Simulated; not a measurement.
## NbPd3 under changes of volume

One of the cells (14.902 Å³/atom); the others are scaled copies at fixed shape and fractional positions:

```
CELL_PARAMETERS angstrom
-1.93500 1.93500 3.98000
1.93500 -1.93500 3.98000
1.93500 1.93500 -3.98000
ATOMIC_POSITIONS crystal
Pd 0.50000 0.50000 0.00000
Pd 0.25000 0.75000 0.50000
Pd 0.75000 0.25000 0.50000
Nb 0.00000 0.00000 0.00000
```

* Program: an electronic-structure code
* Functional: PBEsol
* Potentials or basis: all-electron LAPW, scalar-relativistic
* Cutoff: 270 eV (chosen from the basis error)
* Basis error allowed: 0.001 eV/atom
* k mesh: 10 × 10 × 10
* Occupations: fermi-dirac, width 0.05 eV
* Spin: no spin polarisation

```csv
volume (Å³/atom),energy over the lowest point (meV/atom),pressure (GPa)
14.008,49.65,17.8
14.306,22.51,11.5
14.604,6.37,6.0
14.902,0.00,1.0
15.200,2.31,-3.4
15.498,12.33,-7.3
15.796,?,?
```

**Question.** What does the run at 15.796 Å³/atom give?

**Answer.** Energy over the lowest point 29.19 meV/atom; pressure -10.7 GPa.

Worked out: A Birch-Murnaghan fit of order 3 (a polynomial in V^(-2/3)) to the other rows has its minimum at 14.97 Å³/atom with B0 = V·E''(V) = 228 GPa and B' = 4.9 at fixed shape and positions, which overstates the stiffness. It gives 29.20 meV/atom at 15.796 Å³/atom, against the run's 29.19, and -dE/dV = -10.8 GPa, against -10.7.

Energies are extrapolated to zero smearing.

Timing: 7 timed runs behind this (PBEsol single point; inputs of 4 atoms) needed 83 to 89 s of wall time each (median 88 s), on 2 threads of Arm Neoverse V1. Launch command: `dft run input.yaml --threads 2 --pin off --max-ram 8192MiB --backend cpu --events-out ev --progress --plain --runs-dir out`. The hosts were shared, so the times are rough. The program was a development build.
